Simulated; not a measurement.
## TePb: equation of state with BLYP

Crystal: TePb.

```
CELL_PARAMETERS angstrom
4.63721 0.00000 0.00000
2.31066 3.92880 0.00000
2.28848 1.22564 3.70275
ATOMIC_POSITIONS crystal
Pb 0.00000 0.00000 0.00000
Te 0.50000 0.50000 0.50000
```

```json
{"Program": "unnamed code", "Task": "equation of state", "Functional": "BLYP", "Potentials or basis": "all-electron LAPW, scalar-relativistic", "Basis error allowed": "0.001 eV/atom", "k mesh": "7 × 7 × 7", "Occupations": "fermi-dirac, width 0.05 eV", "Spin": "no spin polarisation"}
```

```
Equilibrium volume                        : 38.29 Å³/atom (rough: see the caveat)
Bulk modulus at fixed shape and positions : 32 GPa (rough)
```

Energy against volume, from the lowest point:
| volume (Å³/atom) | energy (meV/atom) |
| --- | --- |
| 31.706 | 141.52 |
| 32.380 | 105.42 |
| 33.055 | 75.00 |
| 33.730 | 49.71 |
| 34.404 | 29.07 |
| 35.079 | 12.63 |
| 35.753 | 0.00 |

All runs of the series together: 7.8 min on 1 thread of Intel(R) Xeon(R) Platinum 8259CL CPU @ 2.50GHz (Skylake/Cascade Lake), on a shared host.

Caveat: the minimum lies near or beyond the end of the volumes run; the cell was scaled at fixed shape and fractional positions, which overstates the stiffness of a crystal with free parameters, most of all of layers and chains. Spin-orbit coupling is left out, which matters for the levels of Pb, Te.
